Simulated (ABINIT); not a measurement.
Crystal: TiAs.

```
CELL_PARAMETERS angstrom
3.68019 0.00000 0.00000
-1.84009 3.18714 0.00000
0.00000 0.00000 6.02367
ATOMIC_POSITIONS crystal
As 0.33333 0.66667 0.25000
As 0.66667 0.33333 0.75000
Ti 0.00000 0.00000 0.00000
Ti 0.00000 0.00000 0.50000
```

The cell is a database's computed one.

Base run:

| Quantity | Value |
| --- | --- |
| Program | ABINIT 10.8.3 (patched build) |
| Functional | r2SCAN |
| Potentials or basis | JTH PAW PBE v2.0 |
| Cutoff | 490 eV |
| k mesh | 8 × 8 × 5 |
| Occupations | fermi-dirac, width 0.05 eV |
| Spin | no spin polarisation |

Its results: band gap on the k mesh none (metal or under the smearing width); pressure -1.1 GPa.

**Question.** After a change of settings the same cell gave: band gap on the k mesh none (metal or under the smearing width); pressure -3.6 GPa. Which change was it?
A. functional from r2SCAN to LDA
B. functional from r2SCAN to BLYP
C. functional from r2SCAN to SCAN
D. functional from r2SCAN to AM05

**Answer.** D.

Caveats: the PAW data sets were made with another functional, which shifts forces and pressure a little.

Run times: 6 timed runs behind this (inputs of 4 atoms) took 3.3 to 9.7 min of wall time each (median 3.4 min), on one thread of Arm Neoverse V2. For example: LDA band structure, 3.3 min; SCAN band structure, 9.7 min. The times give a sense of scale, and aren't a controlled comparison. The hosts were shared, so the times are rough.
